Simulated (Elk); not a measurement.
# Gd (Im-3m): Fourier components of the computed spin density

```
Gd
1.0
    -2.02500    2.02500    2.02500
     2.02500   -2.02500    2.02500
     2.02500    2.02500   -2.02500
Gd
1
Direct
  0.00000 0.00000 0.00000
```

The source of the geometry is a structure as deposited in COD; atoms and cell stay fixed.

Settings: PBE, 10×10×10 k mesh, Fermi–Dirac smearing of 0.03 eV. Elk is version 11.2.3 with local patches, all-electron APW+lo. Site moments are integrated in spheres about the atoms. Seed fields start moments on Gd↑.

Site moments (μB): Gd 7.21. Cell moment 7.58 μB.

F_M is the Fourier component of the spin density over the cell (no orbital part, no thermal factor), F_c that of the electron density; indices refer to the reciprocal vectors of the cell shown.

```csv
h k l,equivalent reflections,sin θ/λ (1/Å),size of F_M (μB/cell),size of F_c (e/cell)
0 0 0,1,0.000,7.584,64.00
-1 0 1,12,0.175,5.660,54.24
-1 1 1,6,0.247,4.628,49.43
0 -2 1,24,0.302,3.914,45.77
-2 0 0,12,0.349,3.322,42.94
2 -1 1,24,0.390,2.834,40.66
1 -3 1,8,0.428,2.452,38.74
0 1 -3,48,0.462,?,?
-2 2 -2,6,0.494,1.841,35.70
1 3 -2,24,0.524,1.609,34.44
-3 3 0,12,0.524,1.612,34.44
3 -1 -3,24,0.552,1.410,33.31
1 2 1,24,0.579,1.234,32.29
2 0 -4,24,0.605,1.084,31.35
0 1 -4,48,0.630,0.952,30.49
3 2 -3,24,0.630,0.953,30.49
-3 -2 4,48,0.676,?,28.94
-4 0 0,12,0.698,0.642,28.25
4 -4 1,24,0.720,0.561,27.60
-2 5 -1,24,0.720,0.556,27.60
-1 -3 -1,24,0.741,0.485,26.99
3 -3 3,6,0.741,0.489,26.99
0 3 2,48,0.761,0.421,26.41
3 -4 -2,24,0.761,0.424,26.41
4 2 -2,24,0.781,0.366,25.87
5 -1 0,48,0.800,0.313,25.35
```

Question: Fill in "size of F_M (μB/cell)" for the row "-3 -2 4".

Answer: 0.733.

Question: What belongs in the row "0 1 -3", column "size of F_M (μB/cell)"?

Answer: 2.122.

Question: Fill in "size of F_c (e/cell)" for the row "0 1 -3".

Answer: 37.11.

Question: One atom carries nearly all of the moment. What form factor |F_M|/|F_M(000)| does (0 -2 1) give?

Answer: 0.52 at sin θ/λ = 0.302 1/Å.

Elk makes no search for lower states. Without U a semilocal functional puts the f levels too near the Fermi level, which can change moments and the order of magnetic states; site and cell moments are spin moments. Spin–orbit coupling is left out although heavy atoms are present. With open f shells a run can end in a state that isn't the lowest. None of this fixes the real material's magnetic order: only patterns that fit the cell were computed, at zero temperature, with a functional that can overstate moments.

Cost: the Elk run behind this took 21 s (wall time) on 2 threads of Intel Xeon Platinum 8488C (Sapphire Rapids). The command was `OMP_NUM_THREADS=2 elk`. The host was shared, so the time is rough.
